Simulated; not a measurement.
# Rb2CdI4, one structure, two calculations

Cell: a Materials Project structure (computed, not necessarily an observed phase).

Space group P2_1/m (No. 11); a = 8.2156, b = 8.4103, c = 10.1595 Å, β = 108.40°.

| site | Wyckoff | site symmetry | x | y | z |
| --- | --- | --- | --- | --- | --- |
| Rb1 | 2e | m | 0.2164 | 0.2500 | 0.5523 |
| Rb3 | 2e | m | 0.2567 | 0.2500 | 0.0662 |
| Cd | 2e | m | 0.7755 | 0.2500 | 0.6998 |
| I7 | 2e | m | 0.5895 | 0.2500 | 0.4166 |
| I9 | 4f | 1 | 0.9930 | 0.0071 | 0.2390 |
| I13 | 2e | m | 0.5779 | 0.2500 | 0.8788 |

One atom of each set is listed.

First run. Method: Kohn–Sham DFT, PBE, plane waves and PAW, scalar-relativistic, 420 eV cutoff, Γ-centred 4×4×3 k-points, Fermi–Dirac smearing 0.02 eV.

```tsv
site	V_zz (10²¹ V/m²)	η
Rb1	-1.57	0.63
Rb3	-0.96	0.14
Cd	1.49	0.14
I7	39.1	0.07
I9	29.7	0.01
I13	39.0	0.04
```

Second run. The same atoms and settings, except that the functional is r2SCAN and the cutoff is 500 eV.

**Question.** What does the second run give?

**Answer.** 

```json
{"site": "Rb1", "V_zz": "-1.76", "η": "0.57", "change of V_zz": "-0.19"}
{"site": "Rb3", "V_zz": "-1.08", "η": "0.07", "change of V_zz": "-0.12"}
{"site": "Cd", "V_zz": "1.68", "η": "0.18", "change of V_zz": "+0.19"}
{"site": "I7", "V_zz": "35.7", "η": "0.04", "change of V_zz": "-3.39"}
{"site": "I9", "V_zz": "27.4", "η": "0.02", "change of V_zz": "-2.29"}
{"site": "I13", "V_zz": "35.9", "η": "0.08", "change of V_zz": "-3.07"}
```

The largest change of V_zz is on I7, from 39.1 to 35.7. In per cent, |V_zz| changes by +12 to +13 on Rb, +12 on Cd, -9 to -8 on I (all sites that start above 0.5).

Without spin–orbit coupling the gradients at and beside I can be off by some per cent, at some sites by more.
For the second run: With these PAW files V_zz is typically within 2 to 3 % of all-electron values, but misses above 10 % occur on I.

Run times: of two timed runs behind this (inputs of 14 atoms), the shorter took 88 s of wall time and the longer 2.8 min, on one thread of Intel Xeon 6975P-C (Granite Rapids). Launch command: `dft run input.yaml --threads 1 --pin off --max-ram 2560MiB --backend cpu --events-out ev --progress --plain --runs-dir out`. The hosts were shared with other jobs. The program was a development build.
